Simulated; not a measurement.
# Al2O3: the cost of one run

Program: an electronic-structure code. Level of theory: DFT LDA, scalar-relativistic, plane waves, PAW. These are calculated values, not measurements.

69 further runs of the same task are left out: 69 set aside as unsound or not needed.

## 1. Starting point

Symmetry: R-3c, No. 167, trigonal system. The conventional cell has a = 4.729 Å, b = 4.729 Å, c = 12.890 Å, α = 90.00°, β = 90.00°, γ = 120.00°. Around Al (site symmetry 3) lie 6 O at 1.84 to 1.95 Å. Around O (site symmetry 2) lie 4 Al at 1.84 to 1.95 Å.

Structure file:

```
Al O
1.0
     2.36445    1.36511    4.29655
    -2.36445    1.36511    4.29655
     0.00000   -2.73023    4.29655
Al O
4 6
Cartesian
  0.0000 0.0000 10.9818
  0.0000 0.0000 8.3527
  0.0000 0.0000 1.9079
  0.0000 0.0000 4.5369
  -0.9182 -1.3651 5.3707
  1.6413 -0.1126 5.3707
  -0.7231 1.4778 5.3707
  0.9182 1.3651 7.5190
  -1.6413 0.1126 7.5190
  0.7231 -1.4778 7.5190
```

This cell was relaxed beforehand with the same method: volume 8.32 Å³/atom, gap on the mesh 6.44 eV.

## 2. What is varied

The energy is mapped over two normal modes frozen in (zone-centre modes of the cell shown).

The axes are (1) amplitude of mode 5 (373 cm⁻¹), largest displacement: 11 values from −0.151 Å; (2) amplitude of mode 10 (419 cm⁻¹), largest displacement: 11 values from −0.064 Å.

Nothing else is relaxed (the cell and all other modes fixed). Energies count from the relaxed high-symmetry cell. Points are written as (first, second).

The modes come from a phonon run on the reference cell, made beforehand.

The patterns, per unit of each coordinate (Å):

| atom | x1 | y1 | z1 | x2 | y2 | z2 |
| --- | --- | --- | --- | --- | --- | --- |
| Al1 | -0.020 | -0.077 | 0.000 | 0.000 | 0.000 | 1.000 |
| Al2 | -0.021 | 0.077 | 0.000 | 0.000 | 0.000 | -1.000 |
| Al3 | 0.020 | 0.077 | 0.000 | 0.000 | 0.000 | -1.000 |
| Al4 | 0.021 | -0.077 | 0.000 | 0.000 | 0.000 | 1.000 |
| O5 | 0.031 | 0.002 | 0.002 | -0.216 | 0.000 | 0.000 |
| O6 | 0.582 | 0.318 | -0.748 | 0.108 | -0.187 | 0.000 |
| O7 | 0.581 | -0.317 | 0.746 | 0.108 | 0.187 | 0.000 |
| O8 | -0.031 | -0.002 | -0.002 | 0.216 | 0.000 | 0.000 |
| O9 | -0.582 | -0.318 | 0.748 | -0.108 | 0.187 | 0.000 |
| O10 | -0.581 | 0.317 | -0.746 | -0.108 | -0.187 | 0.000 |

## 3. Grid point (−0.151 Å, 0.026 Å)

Contents of input.yaml:

```yaml
crystal:
  lattice:
    - [2.3644468718, 1.3651140379, 4.2965541833]
    - [-2.3644468718, 1.3651140379, 4.2965541833]
    - [0.0, -2.7302280758, 4.2965541833]
  atoms:
    - { symbol: Al, position: [0.8560442392, 0.8547421017, 0.8511190696] }
    - { symbol: Al, position: [0.6452707844, 0.6439463087, 0.6488774964] }
    - { symbol: Al, position: [0.1439557608, 0.1452578983, 0.1488809304] }
    - { symbol: Al, position: [0.3547292156, 0.3560536913, 0.3511225036] }
    - { symbol: O, position: [0.0536193851, 0.4462709655, 0.7500409975] }
    - { symbol: O, position: [0.7343003321, 0.07614888, 0.4658404097] }
    - { symbol: O, position: [0.4239020697, 0.7656586703, 0.0342182899] }
    - { symbol: O, position: [0.9463806149, 0.5537290345, 0.2499590025] }
    - { symbol: O, position: [0.2656996679, 0.92385112, 0.5341595903] }
    - { symbol: O, position: [0.5760979303, 0.2343413297, 0.9657817101] }
basis:
  ecutwfc: 520.0
kpoints:
  mp_grid: { grid: [6, 6, 6] }
hamiltonian:
  xc: lda
  pseudopotentials: { kind: paw, paw: { folder: soft_1 } }
scf:
  occupations: { method: gaussian, width: 0.05 }
output:
  forces: true
  stress: true
  eigenvalues: true
  write_density: true
  write_potential: true
  elf: true
  volumetric_format: npy
```

Command:

```console
$ dft run input.yaml --threads 4 --pin off --max-ram 8192MiB --backend cpu --events-out ev --progress --plain --runs-dir out
```

What time and memory should one allow on 4 threads of Arm Neoverse V1, shared host?

About 8.9 s, with a peak of 0.6 GiB.
